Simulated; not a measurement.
MnAu:

```
Au Mn
1.0
     3.20776    0.00000    0.00000
     0.00000    3.20776    0.00000
     0.00000    0.00000    3.20776
Au Mn
1 1
Direct
  0.00000 0.00000 0.00000
  0.50000 0.50000 0.50000
```

The cell comes from a database or a generator and needn't be the stable form of this composition.

Alike in all runs: program unnamed; functional PBE; potentials or basis built-in PAW; cutoff 420 eV (not typed: the program's choice for these potentials); k mesh 8 × 8 × 8; occupations fermi-dirac, width 0.05 eV.

The same cell was started in several ways:

| start | free energy over the lowest (meV/atom) | net moment (μB) | site or absolute moments (μB) | gap |
| --- | --- | --- | --- | --- |
| collinear spin, random start of up to 3.63 μB | 0.0 | 4.06 | Au +0.08; Mn +3.90 | none (metal or under the smearing width) |
| collinear spin, ferromagnetic start of up to 4 μB | 0.0 | 4.06 | Au +0.08; Mn +3.90 | none (metal or under the smearing width) |
| no spin polarisation | 779.5 | - | - | none (metal or under the smearing width) |

Allowing spin polarisation gains 780 meV/atom. A still lower state may exist.

Time and hardware: 3 timed runs behind this (PBE single point; inputs of 2 atoms) needed 1.9 to 5.6 s of wall time each, on 2 threads of Arm Neoverse N1. Launch command: `dft run input.yaml --threads 2 --pin off --max-ram 5632MiB --backend cpu --events-out ev --progress --plain --runs-dir out`. The hosts were shared with other jobs. The program was a development build.
